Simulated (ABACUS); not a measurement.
# TaSe2 (P-3m1) in ABACUS: notebook

The runs below take TaSe2 through equation of state, with PBE.

All numbers are computed with ABACUS 3.10.1; they aren't measurements. Logs are shortened: lines on timing, memory, paths and dates and some standing lists are left out, and cuts for length are marked.

## 1. The structure

The structure is trigonal, space group P-3m1 (No. 164). Conventional cell: a = 3.510 Å, b = 3.510 Å, c = 6.600 Å, α = 90.00°, β = 90.00°, γ = 120.00°. Ta (site symmetry -3m) is surrounded by 6 Se at 2.60 Å. Around Se (site symmetry 3m) lie 3 Ta at 2.60 Å.

The cell is a database's computed one.

## 2. Equation of state, PBE, 22.06 Å³/atom (volume scaled by 0.94)

INPUT reads:

```
INPUT_PARAMETERS
suffix              TaSe2
calculation         scf
basis_type          lcao
pseudo_dir          ./
orbital_dir         ./
symmetry            1
dft_functional      pbe
ecutwfc             100
pseudo_rcut         10
nspin               1
nbands              28
ks_solver           genelpa
smearing_method     fd
smearing_sigma      0.00367493
scf_thr             1e-07
scf_nmax            100
mixing_type         broyden
mixing_beta         0.7
cal_force           1
cal_stress          1
out_mul             1
```

STRU reads:

```
ATOMIC_SPECIES
Ta 180.9479 Ta.upf
Se 78.9710 Se.upf

NUMERICAL_ORBITAL
Ta_confined-atom_7au_3s2p2d1f.orb
Se_confined-atom_7au_2s2p2d.orb

LATTICE_CONSTANT
1.8897261246

LATTICE_VECTORS
3.4381980296 0.0000000000 0.0000000000
-1.7190990148 2.9775668369 0.0000000000
0.0000000000 0.0000000000 6.4648753566

ATOMIC_POSITIONS
Direct

Ta
0.0
1
0.0000000000 0.0000000000 0.0000000000 1 1 1

Se
0.0
2
0.3333333333 0.6666666667 0.2466072700 1 1 1
0.6666666667 0.3333333333 0.7533927300 1 1 1
```

KPT reads:

```
K_POINTS
0
Gamma
9 9 4 0 0 0
```

Potentials or basis: PseudoDojo NC SR 0.4.1 PBE standard, DZP LCAO (the cutoffs set its grid).

Command:

```bash
OMP_NUM_THREADS=1 mpirun -np 4 abacus > log
```

running log:

```text
ABACUS v3.10.1

               Atomic-orbital Based Ab-initio Computation at UStc

 ------------------------------------------------------------------------------------

 READING GENERAL INFORMATION
                           global_out_dir = OUT.TaSe2/
                           global_in_card = INPUT
                               pseudo_dir = ./
[... 8 lines left out ...]

 READING ATOM TYPE 1
                               atom label = Ta
                      L=0, number of zeta = 3
                      L=1, number of zeta = 2
                      L=2, number of zeta = 2
                      L=3, number of zeta = 1
             number of atom for this type = 1

 READING ATOM TYPE 2
                               atom label = Se
                      L=0, number of zeta = 2
                      L=1, number of zeta = 2
                      L=2, number of zeta = 2
             number of atom for this type = 2

                        TOTAL ATOM NUMBER = 3
DIRECT COORDINATES
    atom                   x                   y                   z     mag                  vx                  vy                  vz
taud_Ta1            0.0000000000        0.0000000000        0.0000000000  0.0000        0.0000000000        0.0000000000        0.0000000000
taud_Se1            0.3333333333        0.6666666667        0.2466072700  0.0000        0.0000000000        0.0000000000        0.0000000000
taud_Se2            0.6666666667        0.3333333333        0.7533927300  0.0000        0.0000000000        0.0000000000        0.0000000000

                          Volume (Bohr^3) = 446.631
                             Volume (A^3) = 66.1839

 Lattice vectors: (Cartesian coordinate: in unit of a_0)
              +3.4382                  +0                  +0
              -1.7191            +2.97757                  +0
                   +0                  +0            +6.46488
 Reciprocal vectors: (Cartesian coordinate: in unit of 2 pi/a_0)
             +0.29085           +0.167922                  -0
                   -0           +0.335845                  -0
                   +0                  -0           +0.154682
 The esolver type has been set to : ksdft_lcao

                PAO radial cut off (Bohr) = 10

 Read in pseudopotential file is Ta.upf
                     pseudopotential type = NC
          exchange-correlation functional = PBE
                 nonlocal core correction = 1
                        valence electrons = 13
                                     lmax = 3
                           number of zeta = 4
                     number of projectors = 8
                           L of projector = 0
                           L of projector = 0
                           L of projector = 1
                           L of projector = 1
                           L of projector = 2
[... 206 lines left out ...]
              searching radius is (Bohr)) = 18.6
         searching radius unit is (Bohr)) = 1.89
                         PeriodicBoundary = 1
                        Radius(unit:lat0) = 9.84
                                   glayer = [ 5, 5, 3 ]
                             glayer_minus = [ 4, 4, 2 ]

Find the coordinate range of the input atom(unit:lat0).
                                  min_tau = [ -20.6, -11.9, -12.9 ]
                                  max_tau = [ 22.3, 13.9, 17.8 ]
                                BoxNumber = [ 9, 9, 5 ]

 SETUP EXTENDED REAL SPACE GRID FOR GRID INTEGRATION
                          real space grid = [ 45, 45, 80 ]
                 big cell numbers in grid = [ 9, 9, 20 ]
             meshcell numbers in big cell = [ 5, 5, 4 ]
                        extended fft grid = [ 12, 12, 12 ]
                dimension of extened grid = [ 34, 34, 45 ]
                            UnitCellTotal = 75
              Atom number in sub-FFT-grid = 3
    Local orbitals number in sub-FFT-grid = 62
                                ParaV.nnr = 29337
                                 init_chg = atomic

 LCAO ALGORITHM --------------- ION=   1  ELEC=   1--------------------------------

 Density error is 0.035221700968
----------------------------------------------------------
     Energy           Rydberg                 eV
----------------------------------------------------------
 E_KohnSham     -615.2836479763      -8371.3634987045
 E_Harris       -613.8009688652      -8351.1906144876
 E_Fermi        0.8844706468         12.0338405105
----------------------------------------------------------
[... 91 lines left out ...]
 Density error is 3.96375413858e-08
----------------------------------------------------------
     Energy           Rydberg                 eV
----------------------------------------------------------
 E_KohnSham     -615.2954704060      -8371.5243511119
 E_KS(sigma->0) -615.2948885370      -8371.5164343784
 E_Harris       -615.2954700852      -8371.5243467467
 E_band         -63.5435861184       -864.5548425635
 E_one_elec     -324.3913463597      -4413.5706923828
 E_Hartree      174.7288525970       2377.3080003211
 E_xc           -126.6083567453      -1722.5950661533
 E_Ewald        -339.0234561601      -4612.6507594299
 E_entropy(-TS) -0.0011637379        -0.0158334669
 E_descf        0.0000000000         0.0000000000
 E_exx          0.0000000000         0.0000000000
 E_Fermi        0.8885169201         12.0888928828
----------------------------------------------------------

 charge density convergence is achieved
 final etot is -8371.5243511 eV
 EFERMI = 12.088892883 eV

 STATE ENERGY(eV) AND OCCUPATIONS    NSPIN == 1
 1/43 kpoint (Cartesian) = 0.0000 0.0000 0.0000 (1892 pws)
       1       -56.6753     0.00617284
       2       -35.8739     0.00617284
       3       -35.8739     0.00617284
       4       -35.8734     0.00617284
       5       -35.8734     0.00617284
       6       -35.8573     0.00617284
[... 170 lines left out ...]
      27        16.0789    8.16995e-37
      28        18.9541    8.66562e-62

[... levels at 37 further k points ...]

 correction force for each atom along direction 1 is 2.36743e-14
 correction force for each atom along direction 2 is -3.62789e-15
 correction force for each atom along direction 3 is 3.20114e-15
------------------------------------------------------------------------------------------
 TOTAL-FORCE (eV/Angstrom)
------------------------------------------------------------------------------------------
                       Ta1         0.0000000000         0.0000000000         0.0000000000
                       Se1         0.0000000000         0.0000000000         1.4744419647
                       Se2         0.0000000000         0.0000000000        -1.4744419647
------------------------------------------------------------------------------------------

----------------------------------------------------------------
 TOTAL-STRESS (KBAR)
----------------------------------------------------------------
        93.2820356125         0.0000000000        -0.0000000000
         0.0000000000        93.2820356109         0.0000000000
        -0.0000000000         0.0000000000       118.5266003489
----------------------------------------------------------------
 TOTAL-PRESSURE: 101.696891 KBAR

 --------------------------------------------
 !FINAL_ETOT_IS -8371.5243511118696915 eV
 --------------------------------------------
```

stdout:

```text
4,Local thread limit: 64
                              ABACUS v3.10.1

               Atomic-orbital Based Ab-initio Computation at UStc

[... 39 lines left out ...]
 TOTAL-STRESS (KBAR)
----------------------------------------------------------------
        93.2820356125         0.0000000000        -0.0000000000
         0.0000000000        93.2820356109         0.0000000000
        -0.0000000000         0.0000000000       118.5266003489
----------------------------------------------------------------
 TOTAL-PRESSURE: 101.696891 KBAR
```

mulliken.txt:

```text
 0
CALCULATE THE MULLIkEN ANALYSIS FOR EACH ATOM
 Total charge:	45
Decomposed Mulliken populations
0                             Zeta of Ta              Spin 1
[... 28 lines left out ...]

fz^3                                   0              0.0216
fxz^2                                  0              0.0289
fyz^2                                  0              0.0291
fzx^2-zy^2                             0              0.0321
fxyz                                   0              0.0408
fx^3-3*xy^2                            0              0.0277
f3yx^2-y^3                             0              0.0241
SUM OVER M                                            0.2044
SUM OVER M+Zeta                                       0.2044

SUM OVER M+Zeta+L                                    12.2029

Total Charge on atom:                 Ta             12.2029
[... 65 lines left out ...]
SUM OVER M+Zeta+L                                    16.3985

Total Charge on atom:                 Se             16.3985
```

It took 6.5 s on 4 MPI ranks of AMD EPYC 7B13 (Zen 3), shared host; peak memory 0.48 GiB.

What came out:

| Quantity | Value |
| --- | --- |
| Free energy | -8371.5244 eV |
| Pressure | 10.2 GPa |
| Largest force | 1.474 eV/Å |
| Band gap on the k mesh | none (metal or under the smearing width) |
| Mulliken charges | Ta +0.80; Se -0.40 e |

Caveat: the atomic orbitals were generated for these runs and aren't a published set; Mulliken charges move with the basis; this functional lacks dispersion, which binds the layers, so the pressure and a relaxed spacing across them are unreliable; the basis of atomic orbitals isn't converged, which shifts pressures, moduli and gaps; forces of over 1 eV/Å show positions far from the minimum, so gaps and moduli don't describe the material at rest.

## 3. Equation of state, PBE, 22.53 Å³/atom (volume scaled by 0.96)

INPUT is that of step 2.

Edit STRU of step 2 so:

```diff
@@ -12,5 +12,5 @@
 LATTICE_VECTORS
-3.4381980296 0.0000000000 0.0000000000
--1.7190990148 2.9775668369 0.0000000000
-0.0000000000 0.0000000000 6.4648753566
+3.4624114895 0.0000000000 0.0000000000
+-1.7312057448 2.9985363083 0.0000000000
+0.0000000000 0.0000000000 6.5104041478
```

KPT is that of step 2.

Potentials or basis: PseudoDojo NC SR 0.4.1 PBE standard, DZP LCAO (the cutoffs set its grid).

Command:

```bash
OMP_NUM_THREADS=1 mpirun -np 4 abacus > log
```

Wall time 6.5 s (4 MPI ranks of AMD EPYC 7B13 (Zen 3), shared host); peak memory 0.48 GiB.

The run converged. Its results:

- Free energy: -8371.6011 eV
- Pressure: 7.3 GPa
- Largest force: 1.111 eV/Å
- Band gap on the k mesh: none (metal or under the smearing width)
- Mulliken charges: Ta +0.80; Se -0.40 e

Caveat: the atomic orbitals were generated for these runs and aren't a published set; Mulliken charges move with the basis; this functional lacks dispersion, which binds the layers, so the pressure and a relaxed spacing across them are unreliable; the basis of atomic orbitals isn't converged, which shifts pressures, moduli and gaps; forces of over 1 eV/Å show positions far from the minimum, so gaps and moduli don't describe the material at rest.

## 4. Equation of state, PBE, 23.00 Å³/atom (volume scaled by 0.98)

INPUT is that of step 3.

Edit STRU of step 3 so:

```diff
@@ -12,5 +12,5 @@
 LATTICE_VECTORS
-3.4624114895 0.0000000000 0.0000000000
--1.7312057448 2.9985363083 0.0000000000
-0.0000000000 0.0000000000 6.5104041478
+3.4862909440 0.0000000000 0.0000000000
+-1.7431454721 3.0192165225 0.0000000000
+0.0000000000 0.0000000000 6.5553049057
```

KPT is that of step 3.

Command:

```bash
OMP_NUM_THREADS=1 mpirun -np 4 abacus > log
```

Run time: 6.3 s. Hardware: 4 MPI ranks of AMD EPYC 7B13 (Zen 3), shared host; peak memory 0.48 GiB.

The run converged. Its results:

| Item | Value |
| --- | --- |
| Free energy | -8371.6539 eV |
| Pressure | 4.8 GPa |
| Largest force | 0.773 eV/Å |
| Band gap on the k mesh | none (metal or under the smearing width) |
| Mulliken charges | Ta +0.81; Se -0.40 e |

Caveat: the atomic orbitals were generated for these runs and aren't a published set; Mulliken charges move with the basis; this functional lacks dispersion, which binds the layers, so the pressure and a relaxed spacing across them are unreliable; the basis of atomic orbitals isn't converged, which shifts pressures, moduli and gaps.

## 5. Equation of state, PBE, 23.47 Å³/atom

INPUT is that of step 4.

Edit STRU of step 4 so:

```diff
@@ -12,5 +12,5 @@
 LATTICE_VECTORS
-3.4862909440 0.0000000000 0.0000000000
--1.7431454721 3.0192165225 0.0000000000
-0.0000000000 0.0000000000 6.5553049057
+3.5098476785 0.0000000000 0.0000000000
+-1.7549238393 3.0396172530 0.0000000000
+0.0000000000 0.0000000000 6.5995988500
```

KPT is that of step 4.

Command:

```bash
OMP_NUM_THREADS=1 mpirun -np 4 abacus > log
```

It took 6.5 s on 4 MPI ranks of AMD EPYC 7B13 (Zen 3), shared host; peak memory 0.48 GiB.

Results (log left out):

| Property | Result |
| --- | --- |
| Free energy | -8371.6854 eV |
| Pressure | 2.4 GPa |
| Largest force | 0.460 eV/Å |
| Band gap on the k mesh | none (metal or under the smearing width) |
| Mulliken charges | Ta +0.81; Se -0.41 e |

Caveat: the atomic orbitals were generated for these runs and aren't a published set; Mulliken charges move with the basis; this functional lacks dispersion, which binds the layers, so the pressure and a relaxed spacing across them are unreliable; the basis of atomic orbitals isn't converged, which shifts pressures, moduli and gaps.

## 6. Equation of state, PBE, 23.94 Å³/atom (volume scaled by 1.02)

INPUT is that of step 5.

Edit STRU of step 5 so:

```diff
@@ -12,5 +12,5 @@
 LATTICE_VECTORS
-3.5098476785 0.0000000000 0.0000000000
--1.7549238393 3.0396172530 0.0000000000
-0.0000000000 0.0000000000 6.5995988500
+3.5330923803 0.0000000000 0.0000000000
+-1.7665461902 3.0597477552 0.0000000000
+0.0000000000 0.0000000000 6.6433060764
```

KPT is that of step 5.

Potentials or basis: PseudoDojo NC SR 0.4.1 PBE standard, DZP LCAO (the cutoffs set its grid).

Command:

```bash
OMP_NUM_THREADS=1 mpirun -np 4 abacus > log
```

Wall time 6.3 s (4 MPI ranks of AMD EPYC 7B13 (Zen 3), shared host); peak memory 0.48 GiB.

Results (log left out):

- Free energy: -8371.6974 eV
- Pressure: 0.3 GPa
- Largest force: 0.169 eV/Å
- Band gap on the k mesh: none (metal or under the smearing width)
- Mulliken charges: Ta +0.81; Se -0.41 e

Caveat: the atomic orbitals were generated for these runs and aren't a published set; Mulliken charges move with the basis; this functional lacks dispersion, which binds the layers, so the pressure and a relaxed spacing across them are unreliable; the basis of atomic orbitals isn't converged, which shifts pressures, moduli and gaps.

## 7. Equation of state, PBE, 24.41 Å³/atom (volume scaled by 1.04)

INPUT is that of step 6.

Edit STRU of step 6 so:

```diff
@@ -12,5 +12,5 @@
 LATTICE_VECTORS
-3.5330923803 0.0000000000 0.0000000000
--1.7665461902 3.0597477552 0.0000000000
-0.0000000000 0.0000000000 6.6433060764
+3.5560351814 0.0000000000 0.0000000000
+-1.7780175908 3.0796168039 0.0000000000
+0.0000000000 0.0000000000 6.6864456363
```

KPT is that of step 6.

Command:

```bash
OMP_NUM_THREADS=1 mpirun -np 4 abacus > log
```

It took 6.3 s on 4 MPI ranks of AMD EPYC 7B13 (Zen 3), shared host; peak memory 0.44 GiB.

It converged, with:

| Item | Value |
| --- | --- |
| Free energy | -8371.6919 eV |
| Pressure | -1.6 GPa |
| Largest force | 0.102 eV/Å |
| Band gap on the k mesh | none (metal or under the smearing width) |
| Mulliken charges | Ta +0.82; Se -0.41 e |

Caveat: the atomic orbitals were generated for these runs and aren't a published set; Mulliken charges move with the basis; this functional lacks dispersion, which binds the layers, so the pressure and a relaxed spacing across them are unreliable; the basis of atomic orbitals isn't converged, which shifts pressures, moduli and gaps.

## 8. Equation of state, PBE, 24.88 Å³/atom (volume scaled by 1.06)

INPUT is that of step 7.

Edit STRU of step 7 so:

```diff
@@ -12,5 +12,5 @@
 LATTICE_VECTORS
-3.5560351814 0.0000000000 0.0000000000
--1.7780175908 3.0796168039 0.0000000000
-0.0000000000 0.0000000000 6.6864456363
+3.5786856977 0.0000000000 0.0000000000
+-1.7893428489 3.0992327264 0.0000000000
+0.0000000000 0.0000000000 6.7290356103
```

KPT is that of step 7.

Command:

```bash
OMP_NUM_THREADS=1 mpirun -np 4 abacus > log
```

It took 6.3 s on 4 MPI ranks of AMD EPYC 7B13 (Zen 3), shared host; peak memory 0.48 GiB.

It converged, with:

* Free energy: -8371.6705 eV
* Pressure: -3.3 GPa
* Largest force: 0.352 eV/Å
* Band gap on the k mesh: none (metal or under the smearing width)
* Mulliken charges: Ta +0.82; Se -0.41 e

Caveat: the atomic orbitals were generated for these runs and aren't a published set; Mulliken charges move with the basis; this functional lacks dispersion, which binds the layers, so the pressure and a relaxed spacing across them are unreliable; the basis of atomic orbitals isn't converged, which shifts pressures, moduli and gaps.

## 9. Equation of state, PBE

Potentials or basis: PseudoDojo NC SR 0.4.1 PBE standard, DZP LCAO (the cutoffs set its grid).

No new run: the results of the series are fitted here.

What came out:

| Item | Value |
| --- | --- |
| Equilibrium volume | 24.02 Å³/atom |
| Bulk modulus at fixed shape and positions | 100 GPa |
| Pressure derivative of the bulk modulus | 4.1 |

Energy against volume, from the lowest point:
```
volume (Å³/atom)  energy (meV/atom)
          22.061              57.68
          22.531              32.12
          23.000              14.50
          23.469               4.00
          23.939               0.00
          24.408               1.83
          24.878               8.96
```

Caveat: the atomic orbitals were generated for these runs and aren't a published set; the cell was scaled at fixed shape and fractional positions, which overstates the stiffness of a crystal with free parameters, most of all of layers and chains; this functional lacks dispersion, which binds the layers, so the pressure and a relaxed spacing across them are unreliable; the basis of atomic orbitals isn't converged, which shifts pressures, moduli and gaps. Spin-orbit coupling is left out, which matters for the levels of Ta.
